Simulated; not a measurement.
# SnAs: the cost of one run

Program: an electronic-structure code. Level of theory: DFT LDA, scalar-relativistic, plane waves, PAW. These are calculated values, not measurements.

The COD entry's cell or inner coordinates are ideal or old and differ from later refinements, so a difference from it is no clean test against experiment.

## 1. The starting structure

It takes space group Fm-3m (No. 225, cubic). The conventional cell has a = 5.669 Å, b = 5.669 Å, c = 5.669 Å, α = 90.00°, β = 90.00°, γ = 90.00°. Sn (site symmetry m-3m) is surrounded by 6 As at 2.83 Å. As (site symmetry m-3m) is surrounded by 6 Sn at 2.83 Å.

Coordinates:

```cif
data_structure
_symmetry_space_group_name_H-M 'P 1'
_symmetry_Int_Tables_number 1
_cell_length_a 4.0085
_cell_length_b 4.0085
_cell_length_c 4.0085
_cell_angle_alpha 60.000
_cell_angle_beta 60.000
_cell_angle_gamma 60.000
_cell_volume 45.54
loop_
_atom_site_label
_atom_site_type_symbol
_atom_site_fract_x
_atom_site_fract_y
_atom_site_fract_z
_atom_site_occupancy
Sn1 Sn 0.00000 0.00000 0.00000 1
As1 As 0.50000 0.50000 0.50000 1
```

It is the result of an earlier relaxation at this level (volume 22.77 Å³/atom; gap on the mesh: none (metal)).

## 2. The scan

The energy is mapped over a normal mode and a strain (zone-centre modes of the cell shown) (x along [1 0 0], y along [0 1 0], z along [0 0 1] of the conventional cell).

- amplitude of mode 4 (99 cm⁻¹), largest displacement in the unstrained cell: 7 values from −0.260 to 0.260 Å
- strain +e along z and -e/2 along x and y: 7 values from −7.00 to 7.00 %

Nothing else is relaxed (the pattern is fixed in fractional coordinates). Energies count from the relaxed high-symmetry cell. Points are written as (first, second).

The modes come from a phonon run on the reference cell, made beforehand.

Displacement patterns for an amplitude of 1 (Å):

| atom | x1 | y1 | z1 |
| --- | --- | --- | --- |
| Sn1 | -0.631 | 0.000 | 0.000 |
| As2 | 1.000 | 0.000 | 0.000 |

## 3. Grid point (−0.173 Å, −7.00 %)

input.yaml reads:

```yaml
crystal:
  lattice:
    - [0.0, 2.933641796, 2.6360259616]
    - [2.933641796, 0.0, 2.6360259616]
    - [2.933641796, 2.933641796, 0.0]
  atoms:
    - { symbol: Sn, position: [-0.0192939675, 0.0192939675, 0.0192939675] }
    - { symbol: As, position: [0.5305704501, 0.4694295499, 0.4694295499] }
basis:
  ecutwfc: 420
kpoints:
  mp_grid: { grid: [14, 14, 14] }
hamiltonian:
  xc: lda
scf:
  occupations: { method: gaussian, width: 0.15 }
output:
  forces: true
  stress: true
  eigenvalues: true
```

Launch:

```bash
$ dft run input.yaml --threads 1 --pin off --max-ram 2048MiB --backend cpu --events-out ev --progress --plain --runs-dir out
```

What time and memory should one allow on 1 thread of Arm Neoverse V2, shared host?

About 26 s, with a peak of 0.61 GiB.
